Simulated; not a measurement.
BaAu5: pressure against volume

BaAu5, P6/mmm, a = 5.854 Å, c = 4.608 Å. The structure is a COD entry; whether it is the stable form wasn't checked. The program: PBE, PAW, 420 eV, Γ-centred 9×9×8 mesh on 6 atoms, Gaussian smearing 0.10 eV; no spin polarisation. Shape and atoms are relaxed at each volume; pressure is positive in compression.

| V (Å³/atom) | P (GPa) |
| --- | --- |
| 20.055 | ? |
| 20.739 | 9.93 |
| 21.422 | 5.82 |
| 22.106 | 2.51 |
| 22.790 | -0.01 |
| 23.473 | -2.12 |
| 24.157 | -3.90 |

Question: Take V0 = 22.790 Å³/atom, count pressures from its P0 = -0.01 GPa, fit the third-order Birch–Murnaghan form to the other rows, and predict the missing pressure.

Answer: With the Eulerian strain f = ½[(V0/V)^(2/3) − 1] and y = (P − P0)/[3f(1 + 2f)^(5/2)], the form is the line y = B0 + 1.5 B0 (B0′ − 4) f. Rows (f, y): 0.03244, 87.3; 0.02107, 83.2; 0.01026, 77.8; -0.00975, 75.8; -0.01905, 75.0. Means f = 0.006994, y = 79.820; Σ(Δf)² = 0.001815, ΣΔfΔy = 0.4242; the slope is their ratio. y = 78.19 + 233.7 f GPa, so B0 = 78.2 GPa and B0′ = 4 + 2 × (233.7)/(3 × 78.19) = 5.99. At V = 20.055, f = 0.04448, y = 88.58 and P = 14.62 GPa. The run gave 14.95 GPa, so the fit is 0.33 GPa too low, 1.8 % of the span of the series, against an rms of 0.09 GPa on the fitted rows. The row lies outside the fitted range. A fourth-order term fitted to the same rows gives P = 15.61 GPa at this row's volume (the line 14.62, the run 14.95), no gain. With a term in f² added B0′ becomes 5.46, so this figure hangs on the form.

Spin–orbit coupling is left out, which can shift energies with elements as heavy as these.

Wall time of the runs with 6 atoms in the input, where recorded: PBE fixed-volume relaxation (6 runs), 73 s to 2.4 min each; PBE cell relaxation, 3.8 min. They ran on one thread of Intel Xeon Platinum 8375C (Ice Lake). Launch command: `dft run input.yaml --threads 1 --pin off --max-ram 2560MiB --backend cpu --events-out ev --progress --plain --runs-dir out`. Each time covers all that its run computed. The hosts were shared, so the times are rough. The program was a development build.
